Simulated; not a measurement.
**BaO: the cell at several levels of theory**

The task here is to estimate one member of a computed series from the others.

The runs shown are made with an electronic-structure code. PAW datasets, plane waves, zero pressure. (Simulation; spin polarisation is off.)

**The cell**

The symmetry is P6_3/mmc (No. 194, hexagonal); conventional cell a = 3.819 Å, c = 6.654 Å, 21.01 Å³ an atom. Near Ba stand 6 O at 2.76 Å; near O stand 6 Ba at 2.76 Å.

As a file:

```cif
data_structure
_symmetry_space_group_name_H-M 'P 1'
_symmetry_Int_Tables_number 1
_cell_length_a 3.8186
_cell_length_b 3.8186
_cell_length_c 6.6542
_cell_angle_alpha 90.000
_cell_angle_beta 90.000
_cell_angle_gamma 120.000
_cell_volume 84.03
loop_
_atom_site_label
_atom_site_type_symbol
_atom_site_fract_x
_atom_site_fract_y
_atom_site_fract_z
_atom_site_occupancy
Ba1 Ba 0.33333 0.66667 0.25000 1
Ba2 Ba 0.66667 0.33333 0.75000 1
O1 O 0.00000 0.00000 0.50000 1
O2 O 0.00000 0.00000 0.00000 1
```

The first run:

input.yaml

```yaml
crystal:
  lattice:
    - [3.8186334614, 0.0, 0.0]
    - [-1.9093167307, 3.3070335853, 0.0]
    - [0.0, 0.0, 6.65419919]
  atoms:
    - { symbol: Ba, position: [0.33333333, 0.66666667, 0.25] }
    - { symbol: Ba, position: [0.66666667, 0.33333333, 0.75] }
    - { symbol: O, position: [0.0, 0.0, 0.5] }
    - { symbol: O, position: [0.0, 0.0, 0.0] }
kpoints:
  mp_grid: { grid: [12, 12, 4] }
hamiltonian:
  xc: pbe
scf:
  occupations: { method: fermi_dirac, width: 0.02 }
relax:
  f_tol: 0.005
  cell: {}
output:
  write_density: true
  write_potential: true
  elf: true
  volumetric_format: npy
```

Command:

```
dft run input.yaml --threads 2 --pin off --max-ram 2211MiB --backend cpu --events-out ev --progress --plain --runs-dir out
```

Among the steps run: PBE: cell and atoms; Relaxation with r2SCAN; PBEsol: cell and atoms; LDA: cell and atoms; Relaxing with HSE06.

One of the session's tables, all rows but one given; the rest of the session is left out.

| level | a (Å) | c (Å) | volume (Å³/atom) |
| --- | --- | --- | --- |
| PBE | 3.813 | 6.643 | 20.911 |
| r2SCAN | 3.787 | 6.617 | 20.542 |
| PBEsol | 3.746 | 6.538 | 19.868 |
| LDA | 3.703 | 6.472 | 19.219 |
| HSE06 | ? | ? | ? |

Q: Estimate the row for HSE06 from the others.

**Answer.** a (Å): 3.781; c (Å): 6.598; volume (Å³/atom): 20.427. In the column «a (Å)» it lies between PBEsol (3.746) and r2SCAN (3.787).

The volume runs from LDA (least) to PBE (most), a spread of 8.8 %, or 2.9 % in length if all axes shared it alike. The meshes differ: PBE 12×12×4, r2SCAN 12×12×4, PBEsol 12×12×4, LDA 12×12×4, HSE06 6×6×2.

Wall-clock times with 4 atoms in the input: PBE relaxation, 8.8 s; LDA relaxation, 15 s; PBEsol relaxation, 20 s; r2SCAN relaxation, 29 s; HSE06 relaxation, 64 s. They ran on 2 threads of Arm Neoverse V2. This isn't a like-for-like benchmark. The hosts were shared with other jobs. The program was a development build.
